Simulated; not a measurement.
TiRh under strain

These are results of an electronic-structure code, DFT r2SCAN, scalar-relativistic, plane waves, PAW, not measurements. (500 eV cutoff, 18×18×16 k-mesh, Gaussian smearing of 0.10 eV, no spin polarisation)

The relaxed crystal:

```
CELL_PARAMETERS angstrom
2.94897 0.00000 0.00000
0.00000 2.94897 0.00000
0.00000 0.00000 3.38419
ATOMIC_POSITIONS crystal
Ti 0.50000 0.50000 0.50000
Rh 0.00000 0.00000 0.00000
```

Deformation: biaxial strain in the a-b plane, with the length and tilt of c and the atoms relaxed, all within the symmetry that the strain leaves. Energies are extrapolated to zero smearing. Stress is positive in compression, on the Cartesian axes of the cell above. On this cell's mesh the reference holds a stress of up to 0.46 GPa.

```tsv
strain (%)	ΔE (meV/atom)	a (Å)	b (Å)	c (Å)	σxx (GPa)	σyy (GPa)	σzz (GPa)
-3.0	21.2	2.861	2.861	3.503	8.56	8.56	0.01
-2.0	8.5	2.890	2.890	3.465	5.30	5.30	0.01
-1.0	1.4	2.919	2.919	3.427	2.33	2.33	0.01
+0.0	0.0	2.949	2.949	3.384	-0.16	-0.16	0.46
+1.0	2.9	2.978	2.978	3.345	-2.28	-2.28	0.00
+2.0	8.3	3.008	3.008	3.291	-3.16	-3.16	0.00
+3.0	14.0	3.037	3.037	3.232	-3.39	-3.39	0.00
```

Wall-clock times with 2 atoms in the input, where recorded: r2SCAN single point, 33 s; r2SCAN cell relaxation (6 runs), 2.1 to 3.3 min each. They ran on one thread of Arm Neoverse V2. The times give a sense of scale, and aren't a controlled comparison. The hosts were shared, so the times are rough. The program was a development build.
